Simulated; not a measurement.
# TlIO3 (R3m): notebook, part 2 of 2

The steps go on from the part before.

### Step 4. Relaxation of cell and atoms, PBEsol+D3(BJ)-ATM

Contents of input.yaml:

```yaml
crystal:
  lattice:
    - [3.1507925805, 1.8191109445, 2.6554335853]
    - [-3.1507925805, 1.8191109445, 2.6554335853]
    - [0.0, -3.638221889, 2.6554335853]
  atoms:
    - { symbol: Tl, position: [0.00875085, 0.00875085, 0.00875085] }
    - { symbol: I, position: [0.50186733, 0.50186733, 0.50186733] }
    - { symbol: O, position: [0.46189709, 0.46189709, 0.90328765] }
    - { symbol: O, position: [0.46189709, 0.90328765, 0.46189709] }
    - { symbol: O, position: [0.90328765, 0.46189709, 0.46189709] }
hamiltonian:
  xc: pbesol
  pseudopotentials: { kind: paw }
  dispersion: d3bjatm
kpoints:
  mp_grid: { grid: [6, 6, 6] }
scf:
  occupations: { method: fermi_dirac, width: 0.05 }
output:
  forces: true
  stress: true
  eigenvalues: true
  write_density: true
  write_potential: true
  elf: true
  volumetric_format: npy
relax:
  f_tol: 0.01
  max_steps: 40
  cell: { stress_tol: 0.05 }
```

On the command line:

```console
$ dft run input.yaml --threads 2 --pin off --max-ram 5632MiB --backend cpu --events-out ev --progress --plain --runs-dir out
```

Wall time 48 s (2 threads of Arm Neoverse V2, shared host); peak memory 0.39 GiB.

Results (log left out):

| Item | Value |
| --- | --- |
| Free energy | -20406.4766 eV |
| Relaxed volume | 17.77 Å³/atom |
| Relaxed cell | a = 4.463 Å, b = 4.463 Å, c = 4.463 Å, α = 89.11°, β = 89.11°, γ = 89.11° |
| Space group after relaxing (to 0.05 Å) | R3m (No. 160) |
| Energy gained by relaxing | 5.1 meV/atom |
| Ionic steps | 10 |
| Pressure after relaxing | 0.0 GPa |
| Largest force after relaxing | 0.003 eV/Å |
| Band gap on the k mesh | 2.50 eV, direct |

Forces on the atoms (eV/Å):
```
Tl   0.000  0.000  0.001
I    0.000  0.000 -0.003
O    0.000 -0.001  0.001
O   -0.001  0.001  0.001
O    0.001  0.001  0.001
```

Step by step:
| step | energy change (eV) | largest force (eV/Å) | volume (Å³) |
| --- | --- | --- | --- |
| 1 | 0.0000 | 0.5786 | 91.32 |
| 2 | -0.0265 | 0.2062 | 88.86 |
| 3 | -0.0283 | 0.0840 | 89.37 |
| 4 | -0.0292 | 0.0313 | 89.29 |
| 5 | -0.0303 | 0.0505 | 89.10 |
| 6 | -0.0309 | 0.0231 | 88.97 |
| 7 | -0.0309 | 0.0010 | 88.97 |
| 8 | -0.0253 | 0.0014 | 88.97 |
| 9 | -0.0257 | 0.0033 | 88.85 |
| 10 | -0.0253 | 0.0033 | 88.85 |

Final structure:
```
CELL_PARAMETERS angstrom
3.13089 1.80762 2.61646
-3.13089 1.80762 2.61646
0.00000 -3.61524 2.61646
ATOMIC_POSITIONS crystal
Tl 0.99847 0.99847 0.99847
I 0.50164 0.50164 0.50164
O 0.46344 0.46344 0.91071
O 0.46344 0.91071 0.46344
O 0.91071 0.46344 0.46344
```

Levels at points of the mesh, in eV from the valence-band top:
```
              k point  band 22  band 23  band 24  band 25  band 26  band 27
   (0.00, 0.00, 0.00)    -1.43    -1.42    -1.13     6.67     6.80     6.80
  (0.00, 0.00, -0.50)    -1.15    -1.11    -0.16     3.91     4.20     6.35
 (0.00, -0.50, -0.50)    -0.82    -0.67    -0.18     3.25     3.84     5.50
(-0.50, -0.50, -0.50)    -0.90    -0.57     0.00     2.50     2.50     3.64
```

Caveat: the plane-wave basis is chosen anew once the cell has moved, so the energies of steps on either side of that aren't comparable; the pressure holds a Pulay correction of +0.5 GPa for the finite cutoff; spin-orbit coupling is left out, which as a rule narrows the gap of such compounds by several tenths of an eV; the PAW data sets come from PBE, with cores solved anew for the run's functional, which leaves a small shift of forces and pressure. A k mesh can miss the band edges.

### Step 5. Relaxation of cell and atoms, PBEsol+D4

Changes to input.yaml since step 4:

```diff
@@ -14,3 +14,3 @@
   pseudopotentials: { kind: paw }
-  dispersion: d3bjatm
+  dispersion: d4
 kpoints:
```

On the command line:

```console
$ dft run input.yaml --threads 2 --pin off --max-ram 5632MiB --backend cpu --events-out ev --progress --plain --runs-dir out
```

Run time: 55 s. Hardware: 2 threads of Arm Neoverse V2, shared host; peak memory 0.39 GiB.

The run converged. Its results:

```yaml
Free_energy: -20406.4629 eV
Relaxed_volume: 17.64 Å³/atom
Relaxed_cell: a = 4.452 Å, b = 4.452 Å, c = 4.452 Å, α = 89.18°, β = 89.18°, γ = 89.18°
Space_group_after_relaxing_to_0.05_Å: R3m (No. 160)
Energy_gained_by_relaxing: 7.4 meV/atom
Ionic_steps: 11
Pressure_after_relaxing: 0.0 GPa
Largest_force_after_relaxing: 0.003 eV/Å
Band_gap_on_the_k_mesh: 2.47 eV, direct
```

Forces in eV/Å, atoms in the order of the input:
```
Tl   0.000  0.000  0.002
I    0.000  0.000 -0.003
O    0.000 -0.002  0.000
O   -0.001  0.001  0.000
O    0.001  0.001  0.000
```

The path:
```csv
step,energy change (eV),largest force (eV/Å),volume (Å³)
1,0.0000,0.6292,91.32
2,-0.0289,0.2827,87.83
3,-0.0358,0.2774,89.37
4,-0.0395,0.1155,89.01
5,-0.0424,0.0528,88.52
6,-0.0430,0.0723,88.47
7,-0.0441,0.0128,88.31
8,-0.0442,0.0033,88.29
9,-0.0371,0.0030,88.29
10,-0.0375,0.0034,88.19
11,-0.0372,0.0034,88.19
```

Final structure:
```
Tl I O
1.0
     3.12509    1.80427    2.60671
    -3.12509    1.80427    2.60671
     0.00000   -3.60855    2.60671
Tl I O
1 1 3
Direct
  0.99690 0.99690 0.99690
  0.50135 0.50135 0.50135
  0.46385 0.46385 0.91175
  0.46385 0.91175 0.46385
  0.91175 0.46385 0.46385
```

Levels at points of the mesh, in eV from the valence-band top:
| k point | band 21 | band 22 | band 23 | band 24 | band 25 | band 26 | band 27 | band 28 |
| --- | --- | --- | --- | --- | --- | --- | --- | --- |
| (0.00, 0.00, 0.00) | -1.44 | -1.44 | -1.43 | -1.14 | 6.72 | 6.83 | 6.83 | 7.10 |
| (0.00, 0.00, -0.50) | -1.29 | -1.16 | -1.13 | -0.15 | 3.91 | 4.18 | 6.37 | 6.53 |
| (0.00, -0.50, -0.50) | -1.49 | -0.82 | -0.67 | -0.17 | 3.23 | 3.83 | 5.51 | 5.58 |
| (-0.50, -0.50, -0.50) | -0.90 | -0.90 | -0.57 | 0.00 | 2.47 | 2.47 | 3.66 | 6.26 |

Caveat: the plane-wave basis is chosen anew once the cell has moved, so the energies of steps on either side of that aren't comparable; the pressure holds a Pulay correction of +0.5 GPa for the finite cutoff; spin-orbit coupling is left out, which as a rule narrows the gap of such compounds by several tenths of an eV; the PAW data sets come from PBE, with cores solved anew for the run's functional, which leaves a small shift of forces and pressure. A k mesh can miss the band edges.

### Step 6. Overview

| level | gap on the mesh (eV) | pressure (GPa) | relaxed volume (Å³/atom) |
| --- | --- | --- | --- |
| PBEsol | 2.34 | 0.0 | 17.71 |
| PBEsol+D3(BJ) | 2.51 | 0.0 | 17.75 |
| PBEsol+D3(BJ)-ATM | 2.50 | 0.0 | 17.77 |
| PBEsol+D4 | 2.47 | 0.0 | 17.64 |

Alike in all rows: task relaxation of cell and atoms; potentials or basis built-in PAW; no spin polarisation; cell relaxed; k mesh 6 × 6 × 6; cutoff (eV) 420; smearing fermi-dirac 0.05 eV.

Caveats: the plane-wave basis is chosen anew once the cell has moved, so the energies of steps on either side of that aren't comparable; spin-orbit coupling is left out, which as a rule narrows the gap of such compounds by several tenths of an eV; the PAW data sets come from PBE, with cores solved anew for the run's functional, which leaves a small shift of forces and pressure.

Absolute energies hang on the potentials; compare differences alone.
